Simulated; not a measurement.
# LiH (Fm-3m): further runs

Runs on LiH. Level: LDA. Tasks: single point, equation of state.

Everything below comes from runs of the program. Logs are shortened: lines on timing, memory, paths and dates and some standing lists are left out, and cuts for length are marked.

**1. Starting point**

The structure is cubic, space group Fm-3m (No. 225). Conventional cell: a = 4.074 Å, b = 4.074 Å, c = 4.074 Å, α = 90.00°, β = 90.00°, γ = 90.00°. Around Li (site symmetry m-3m) lie 6 H at 2.04 Å. H (site symmetry m-3m) has 6 Li at 2.04 Å as nearest neighbours.

**2. Single point, LDA, 7.94 Å³/atom (volume scaled by 0.94)**

input.yaml

```yaml
crystal:
  lattice:
    - [0.0, 1.9951720069, 1.9951720069]
    - [1.9951720069, 0.0, 1.9951720069]
    - [1.9951720069, 1.9951720069, 0.0]
  atoms:
    - { symbol: Li, position: [0.0, 0.0, 0.0] }
    - { symbol: H, position: [0.5, 0.5, 0.5] }
kpoints:
  mp_grid: { grid: [11, 11, 11] }
scf:
  occupations: { method: fermi_dirac, width: 0.05 }
hamiltonian:
  xc: lda
  pseudopotentials: { kind: all_electron, lapw: { basis_error: 0.001 } }
output:
  forces: true
  stress: true
  eigenvalues: true
```

Potentials or basis: all-electron LAPW, scalar-relativistic.

Run with:

```
> dft run input.yaml --threads 1 --pin off --max-ram 3072MiB --backend cpu --events-out ev --progress --plain --runs-dir out
```

The program printed:

```text
Warning: RAYON_NUM_THREADS=1 ignored (pool sized by the plan → 1); use --threads N
LAPW: plane waves up to 6.909 Å⁻¹, error target 1.0e-3 eV per atom; small_component_spin mean_spin; H in spheres of 0.918 Å, 1 of its electrons in bands, Dirac shells []; Li in spheres of 1.077 Å, 3 of its electrons in bands, Dirac shells [] (how accurate: hamiltonian.pseudopotentials.lapw.basis_error, Limitations)
Engine: dft, aarch64-unknown-linux-gnu
Pseudopotentials: kind: all_electron
Pseudopotential: Li, LAPW, valence charge 3, lapw/all_electron/scalar/gaussian/Li, Koelling and Harmon's equation, gaussian nucleus
Pseudopotential: H, LAPW, valence charge 1, lapw/all_electron/scalar/gaussian/H, Koelling and Harmon's equation, gaussian nucleus
Functional definition: SPW92
  exchange = slater_x
  correlation = pw_c
Crystal: 2 atoms, lattice volume = 15.884 Å³
Basis set: ecut = 181.89116969092103 eV, 89 PW (Γ), exchange–correlation at level 2
Bands: 6, of which v1, the nominal top of the filled ones, is band 2 counted from 1 (1 counted from 0)
Symmetry: 48 space group operations
Space group: Fm-3m (ITA 225), of the structure as read, at distance tolerance 2.5e-5 Å
k-points: 56 of 1331
Non-local potential: Li, projectors of the file, none
Non-local potential: H, projectors of the file, none
Initial density: superposition of atomic densities (chi_scale 0.1, normalization cell, long waves kept (reshape's long-wave potential 0.00 eV rms))
Initial wavefunctions: plane waves of lowest kinetic energy (no species holds an atomic orbital)
Functional: x = slater, c = lda
iter 1 solved again at ethr=8.65e-3 eV; its pass at ethr=1.00e-1 eV (dr2=3.46e-1 eV) is discarded
SCF iter   1: F=—  HF=-218.460230 eV  |F-HF|=—  |Δ(HF+E_count)|=         —  Δρ=4.66e-2  dr2=3.46e-1  ethr=8.65e-3  ⟨swp⟩=2.0  Hψ=2662  notcnv=0
preconditioner: auto → none  [insulator: Δε(μ)=3.709 eV  Ē_g=14.578 eV  σ=0.050 eV  W_gap=1.00  n_scr=0 (ndim 8)  ℏωp=13.2 eV  f_vac=0.000  D(μ)=0.00/eV (n_scr^D=0)  ε∞_Penn≈1.8]
SCF iter   2: F=—  HF=-218.234871 eV  |F-HF|=—  |Δ(HF+E_count)|=   2.25e-1  Δρ=1.53e-2  dr2=3.78e-2  ethr=8.65e-3  ⟨swp⟩=2.0  Hψ=1008  notcnv=0
iter 3 solved again at ethr=1.59e-6 eV; its pass at ethr=9.45e-4 eV (dr2=6.35e-5 eV) is discarded
SCF iter   3: F=—  HF=-218.213099 eV  |F-HF|=—  |Δ(HF+E_count)|=   2.18e-2  Δρ=7.43e-4  dr2=6.33e-5  ethr=1.59e-6  ⟨swp⟩=2.1  Hψ=1690  notcnv=0
SCF iter   4: F=—  HF=-218.213183 eV  |F-HF|=—  |Δ(HF+E_count)|=   8.43e-5  Δρ=1.33e-4  dr2=2.88e-6  ethr=1.58e-6  ⟨swp⟩=2.0  Hψ=784  notcnv=0
SCF iter   5: F=-218.213183 eV  HF=-218.213183 eV  |F-HF|=4.28e-10  |Δ(HF+E_count)|=   8.26e-7  Δρ=1.53e-6  dr2=2.29e-10  ethr=7.19e-8  ⟨swp⟩=2.0  Hψ=784  notcnv=0
SCF 1 converged in 5 iterations: F = -218.213183 eV  dr2 = 2.29e-10
SCF converged after 5 iterations
Free energy (F): -218.213183 eV
Harris-Foulkes:  -218.213183 eV  (|F-HF|=4.28e-10)
Internal energy: -218.213183 eV  (E = F + TS)
E sigma→0 (E₀):  -218.213183 eV
Fermi energy:    2.006596 eV
--- Per-component energies (eV) ---
  E_band       = -89.138086
  E_kinetic    = 213.880176
  E_xc         = -57.530070
  E_electrostatic = -374.563289  (all electrons and nuclei)
  E_smearing   = -0.000000  (= −TS)
  E_closure    = 0.000000  (closes the sum)
  E_atoms      = -211.733777  (free atoms, spherical and without spin; not in F)
  Σ components = -218.213183   (vs F -218.213183, Δ=0.00e0)
  Basis errors (estimates in eV, not in F): energy 3.2e-4 per atom: plane waves 3.1e-4 (1.6e-4 summed), levels above the bands 1.6e-138, relativity 5.6e-10, radial functions 7.1e-6, core shells 0.0e0; eigenvalues (radial functions only) 4.3e-4; not estimated: angular momenta, meshes, grids; target (lapw.basis_error) 1.0e-3; muffin-tin radii H 0.918 Å, Li 1.077 Å
--- Forces (eV/Å), atoms counted from 1 ---
  atom   1  Li    -0.00000000     0.00000000    -0.00000000
  atom   2  H      0.00000000    -0.00000000     0.00000000
  max |Σ_I F_I| component: 1.23e-31 eV/Å
--- Stress (GPa, compression-positive) ---
       -2.247947       0.000000       0.000000
        0.000000      -2.247947      -0.000000
        0.000000      -0.000000      -2.247947
  P = ⅓ Tr σ = -2.2479 GPa (-22.479 kbar)
--- Band table (eV; the first three rows and the last of 56) ---
  k-point 0: bands = ["-42.7964", "-4.9544", "16.9579", "18.1920", "18.1920", "18.1920"]
  k-point 1: bands = ["-42.7921", "-4.8095", "15.5095", "17.5472", "17.8651", "17.8651"]
  k-point 2: bands = ["-42.7803", "-4.3826", "12.4739", "16.4863", "17.2846", "17.2846"]
  k-point 55: bands = ["-42.7249", "0.2331", "5.2387", "6.1933", "12.3260", "17.8563"]
```

It took 2 s on 1 thread of Arm Neoverse V1, shared host; peak memory 0.19 GiB.

What came out:

```
Free energy            : -218.2132 eV
Pressure               : -2.2 GPa
Band gap on the k mesh : 2.81 eV, direct
```

Caveat: an odd mesh through Γ misses points on the zone boundary, where band edges often lie.

**3. Single point, LDA, 8.11 Å³/atom (volume scaled by 0.96)**

input.yaml, as its differences from that of step 2:

```diff
@@ -2,5 +2,5 @@
   lattice:
-    - [0.0, 1.9951720069, 1.9951720069]
-    - [1.9951720069, 0.0, 1.9951720069]
-    - [1.9951720069, 1.9951720069, 0.0]
+    - [0.0, 2.009222977, 2.009222977]
+    - [2.009222977, 0.0, 2.009222977]
+    - [2.009222977, 2.009222977, 0.0]
   atoms:
```

Potentials or basis: all-electron LAPW, scalar-relativistic.

Run with:

```
> dft run input.yaml --threads 1 --pin off --max-ram 3072MiB --backend cpu --events-out ev --progress --plain --runs-dir out
```

Run time: 2.1 s. Hardware: 1 thread of Arm Neoverse V1, shared host; peak memory 0.19 GiB.

It converged, with:

```yaml
Free_energy: -218.2077 eV
Pressure: -2.9 GPa
Band_gap_on_the_k_mesh: 2.82 eV, direct
```

Caveat: an odd mesh through Γ misses points on the zone boundary, where band edges often lie.

**4. Single point, LDA, 8.28 Å³/atom (volume scaled by 0.98)**

input.yaml, as its differences from that of step 3:

```diff
@@ -2,5 +2,5 @@
   lattice:
-    - [0.0, 2.009222977, 2.009222977]
-    - [2.009222977, 0.0, 2.009222977]
-    - [2.009222977, 2.009222977, 0.0]
+    - [0.0, 2.023080125, 2.023080125]
+    - [2.023080125, 0.0, 2.023080125]
+    - [2.023080125, 2.023080125, 0.0]
   atoms:
```

Run with:

```
> dft run input.yaml --threads 1 --pin off --max-ram 3072MiB --backend cpu --events-out ev --progress --plain --runs-dir out
```

Wall time 1.5 s (1 thread of Arm Neoverse V1, shared host); peak memory 0.19 GiB.

Results (log left out):

| Quantity | Value |
| --- | --- |
| Free energy | -218.2009 eV |
| Pressure | -3.5 GPa |
| Band gap on the k mesh | 2.84 eV, direct |

Caveat: an odd mesh through Γ misses points on the zone boundary, where band edges often lie.

**5. Single point, LDA, 8.45 Å³/atom**

input.yaml, as its differences from that of step 4:

```diff
@@ -2,5 +2,5 @@
   lattice:
-    - [0.0, 2.023080125, 2.023080125]
-    - [2.023080125, 0.0, 2.023080125]
-    - [2.023080125, 2.023080125, 0.0]
+    - [0.0, 2.03675, 2.03675]
+    - [2.03675, 0.0, 2.03675]
+    - [2.03675, 2.03675, 0.0]
   atoms:
```

Run with:

```
> dft run input.yaml --threads 1 --pin off --max-ram 3072MiB --backend cpu --events-out ev --progress --plain --runs-dir out
```

Wall time 1.5 s (1 thread of Arm Neoverse V1, shared host); peak memory 0.19 GiB.

The run converged. Its results:

* Free energy: -218.1929 eV
* Pressure: -4.1 GPa
* Band gap on the k mesh: 2.85 eV, direct

Caveat: an odd mesh through Γ misses points on the zone boundary, where band edges often lie.

**6. Single point, LDA, 8.62 Å³/atom (volume scaled by 1.02)**

input.yaml, as its differences from that of step 5:

```diff
@@ -2,5 +2,5 @@
   lattice:
-    - [0.0, 2.03675, 2.03675]
-    - [2.03675, 0.0, 2.03675]
-    - [2.03675, 2.03675, 0.0]
+    - [0.0, 2.0502388037, 2.0502388037]
+    - [2.0502388037, 0.0, 2.0502388037]
+    - [2.0502388037, 2.0502388037, 0.0]
   atoms:
```

Potentials or basis: all-electron LAPW, scalar-relativistic.

Run with:

```
> dft run input.yaml --threads 1 --pin off --max-ram 3072MiB --backend cpu --events-out ev --progress --plain --runs-dir out
```

It took 1.5 s on 1 thread of Arm Neoverse V1, shared host; peak memory 0.19 GiB.

It converged, with:

```yaml
Free_energy: -218.1838 eV
Pressure: -4.6 GPa
Band_gap_on_the_k_mesh: 2.86 eV, direct
```

Caveat: an odd mesh through Γ misses points on the zone boundary, where band edges often lie.

**7. Single point, LDA, 8.79 Å³/atom (volume scaled by 1.04)**

input.yaml, as its differences from that of step 6:

```diff
@@ -2,5 +2,5 @@
   lattice:
-    - [0.0, 2.0502388037, 2.0502388037]
-    - [2.0502388037, 0.0, 2.0502388037]
-    - [2.0502388037, 2.0502388037, 0.0]
+    - [0.0, 2.0635524157, 2.0635524157]
+    - [2.0635524157, 0.0, 2.0635524157]
+    - [2.0635524157, 2.0635524157, 0.0]
   atoms:
```

Run with:

```
> dft run input.yaml --threads 1 --pin off --max-ram 3072MiB --backend cpu --events-out ev --progress --plain --runs-dir out
```

It took 2.1 s on 1 thread of Arm Neoverse V1, shared host; peak memory 0.19 GiB.

The run converged. Its results:

```yaml
Free_energy: -218.1737 eV
Pressure: -5.0 GPa
Band_gap_on_the_k_mesh: 2.87 eV, direct
```

Caveat: an odd mesh through Γ misses points on the zone boundary, where band edges often lie.

**8. Single point, LDA, 8.96 Å³/atom (volume scaled by 1.06)**

input.yaml, as its differences from that of step 7:

```diff
@@ -2,5 +2,5 @@
   lattice:
-    - [0.0, 2.0635524157, 2.0635524157]
-    - [2.0635524157, 0.0, 2.0635524157]
-    - [2.0635524157, 2.0635524157, 0.0]
+    - [0.0, 2.0766964161, 2.0766964161]
+    - [2.0766964161, 0.0, 2.0766964161]
+    - [2.0766964161, 2.0766964161, 0.0]
   atoms:
```

Run with:

```
> dft run input.yaml --threads 1 --pin off --max-ram 3072MiB --backend cpu --events-out ev --progress --plain --runs-dir out
```

Wall time 1.6 s (1 thread of Arm Neoverse V1, shared host); peak memory 0.19 GiB.

The run converged. Its results:

```yaml
Free_energy: -218.1626 eV
Pressure: -5.4 GPa
Band_gap_on_the_k_mesh: 2.88 eV, direct
```

Caveat: an odd mesh through Γ misses points on the zone boundary, where band edges often lie.

**9. Equation of state, LDA**

Potentials or basis: all-electron LAPW, scalar-relativistic.

This step only gathers the single runs of the series.

Results:

```yaml
Equilibrium_volume: "7.47 Å³/atom (rough: see the caveat)"
Bulk_modulus: 40 GPa (rough)
```

Energy against volume, from the lowest point:
```tsv
volume (Å³/atom)	energy (meV/atom)
7.942	0.00
8.111	2.73
8.280	6.13
8.449	10.14
8.618	14.69
8.787	19.76
8.956	25.27
```

Caveat: the minimum lies near or beyond the end of the volumes run.
